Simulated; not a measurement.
**Relaxing ZrIr₃**

Level of theory: DFT PBE, scalar-relativistic, plane waves, PAW.

The start is a database structure of ZrIr₃, space group Pm-3m (No. 221).

The final relaxation ran on this input, with the default PAW datasets:

```yaml
crystal:
  lattice:
    - [3.9764452209, 0.0, 0.0]
    - [0.0, 3.9764452209, 0.0]
    - [0.0, 0.0, 3.9764452209]
  atoms:
    - { symbol: Zr, position: [0.0, 0.0, 0.0] }
    - { symbol: Ir, position: [0.0, 0.5, 0.5] }
    - { symbol: Ir, position: [0.5, 0.0, 0.5] }
    - { symbol: Ir, position: [0.5, 0.5, 0.0] }
basis:
  ecutwfc: 420
kpoints:
  mp_grid: { grid: [12, 12, 12] }
hamiltonian:
  xc: pbe
scf:
  occupations: { method: gaussian, width: 0.1 }
output:
  forces: true
  stress: true
  eigenvalues: true
relax:
  adjacent_minimum: "off"
  f_tol: 0.01
  max_steps: 80
  cell: { stress_tol: 0.05 }
```

Launched as:

```bash
dft run input.yaml --threads 1 --pin off --max-ram 2560MiB --backend cpu --events-out ev --progress --plain --runs-dir out
```

Time: 32 s on 1 thread of Arm Neoverse V2 (shared host), peak memory 0.44 GiB.

The program printed at the end:

```
SCF converged after 7 iterations
Free energy (F): -39992.717277 eV
Harris-Foulkes:  -39992.717277 eV  (|F-HF|=7.28e-12)
Internal energy: -39992.702204 eV  (E = F + TS)
E sigma→0 (E₀):  -39992.709741 eV
Entropy (-TS):   -0.015073 eV (-3.768 meV/atom)
Fermi energy:    21.900051 eV
--- Per-component energies (eV) ---
  E_band       = -398.080181
  E_kinetic    = 2203.873615
  E_local      = -4148.778561  (includes V_loc(G=0)·N_el)
  E_nonlocal   = 296.911102
  E_hartree    = 1559.682883
  E_xc         = -967.435628
  E_vxc        = -1093.658002  (∫ρ·V_xc dr)
  E_paw        = -30623.865738  (= ΣΔE_a)
  E_vpaw       = -775.794310  (= ΣTr[D̂ρ^β])
  E_aug_tail   = 0.000210  (compensation charges beyond the density's cutoff)
  E_ewald      = -8313.090086
  E_smearing   = -0.015073  (= −TS)
  E_closure    = 0.000000  (closes the sum)
  Σ components = -39992.717277   (vs F -39992.717277, Δ=0.00e0)
--- Forces (eV/Å), atoms counted from 1 ---
  atom   1  Zr     0.00000000     0.00000000     0.00000000
  atom   2  Ir     0.00000000     0.00000000     0.00000000
  atom   3  Ir     0.00000000     0.00000000     0.00000000
  atom   4  Ir     0.00000000     0.00000000     0.00000000
  max |Σ_I F_I| component: 1.26e-29 eV/Å
--- Stress (GPa, compression-positive) ---
       -0.000247       0.000000       0.000000
        0.000000      -0.000247       0.000000
        0.000000       0.000000      -0.000247
  P = ⅓ Tr σ = -0.0002 GPa (-0.002 kbar)
--- Relaxed structure (3 steps of the walk, 2 accepted, 1 SCFs on fresh bases) ---
  F+E_penalty+E_count = -39992.71727705 eV   max|allowed force component| = 9.466e-30 eV/Å   (the final SCF, on the basis selected at the relaxed cell)
  cell:  # Å, volume = 62.8886 Å³
    - [3.976710, 0.000000, 0.000000]
    - [0.000000, 3.976710, 0.0]
    - [0.000000, 0.0, 3.976710]
  atoms:
    - { symbol: Zr, position: [0.000000, 0.000000, 0.000000] }
    - { symbol: Ir, position: [0.000000, 0.5, 0.5] }
    - { symbol: Ir, position: [0.5, 0.000000, 0.5] }
    - { symbol: Ir, position: [0.5, 0.5, 0.000000] }
```

Total energies depend on the potentials used, so only differences within one code and one set of settings carry meaning.

The result has space group Pm-3m (No. 221). Zr has 12 Ir at 2.81 Å; Ir has 4 Zr at 2.81 Å and 8 Ir at 2.81 Å.

Against the elements it lies at -0.73 eV/atom. Energies over the elements count from the elements' standard structures at the same level, with no empirical corrections.

The k mesh leaves about 4 meV/atom of noise in metals. Spin–orbit coupling is left out.

A structure relaxed within its symmetry needn't be a true minimum.